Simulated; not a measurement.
The calculation used an electronic-structure code, DFT PBE, scalar-relativistic, plane waves, PAW. Settings: cutoff 420 eV, Γ-centred meshes spaced at most about 0.3 Å⁻¹ (2π included), Gaussian smearing. No spin polarisation.

Each guess is relaxed in cell and atoms at zero pressure, on a coarse mesh first where it starts far from rest and then on a converged one. The steps can't lower the symmetry of the start, but it can rise. Energies are static (0 K, no zero-point motion).

Two unrelaxed guesses for Ga2O3:

A.

```xyz
5
Lattice="3.1911 0.0000 0.0000 -1.5956 2.7636 0.0000 0.0000 0.0000 6.9951" Properties=species:S:1:pos:R:3 pbc="T T T"
Ga    0.0000    0.0000    4.8612
Ga    0.0000    0.0000    2.1339
O     0.0000    1.8424    4.7119
O     0.0000    1.8424    2.2832
O     0.0000    0.0000    0.0000
```

B.

```xyz
5
Lattice="4.6122 0.0000 0.0000 0.0000 2.8826 0.0000 0.0000 0.0000 4.9928" Properties=species:S:1:pos:R:3 pbc="T T T"
Ga    0.0000    0.0000    0.0000
Ga    0.0000    1.4413    2.4964
O     3.5052    0.0000    3.3286
O     3.5052    1.4413    0.8322
O     1.1069    1.4413    4.1607
```

Question: Do they relax into the same structure? If not, which is lower?

Answer: No. B ends lower, by 145 meV/atom. A: P-6m2 at 12.3 Å³/atom → P-6m2 at 15.3 Å³/atom; B: Pm at 13.3 Å³/atom → Amm2 at 11.8 Å³/atom. Counting O atoms around Ga (those within 1.25 times the shortest such distance or 1.15 times the sum of covalent radii; a plus sign parts nearer from farther groups; a slash parts the counts of unlike sites), the end of A has Ga 1+3 and the end of B has Ga 5/6. End of A. Conventional cell: a = 3.131 Å, c = 9.023 Å. Around Ga lie 1 O at 1.76 Å and 3 O at 1.92 Å; O on a site of symmetry 3m is surrounded by 3 Ga at 1.92 Å; O on a site of symmetry -6m2 is surrounded by 2 Ga at 1.76 Å. End of B. Conventional cell: a = 3.093 Å, b = 3.970 Å, c = 9.604 Å. Around Ga on its first site lie 6 O at 1.97–2.07 Å; Ga on its second site has 5 O at 1.85–2.02 Å; O on its first site has 2 Ga at 1.93 Å and 2 Ga at 2.07 Å; 2 more sites not described.

Cells without such a test can be saddle points. Shaken at random and relaxed again, the end of B came back. Neither end is the lowest form computed: that has space group C2/m (No. 12), is reached from a Materials Project cell and lies 63 meV/atom below the better end. No dispersion correction is applied, so the spacing and binding between layers, chains or molecules are poorly described (P-6m2), and this can change margins and order among such cells. Some candidate types were left out of the draw beforehand, so a known form may be missing.
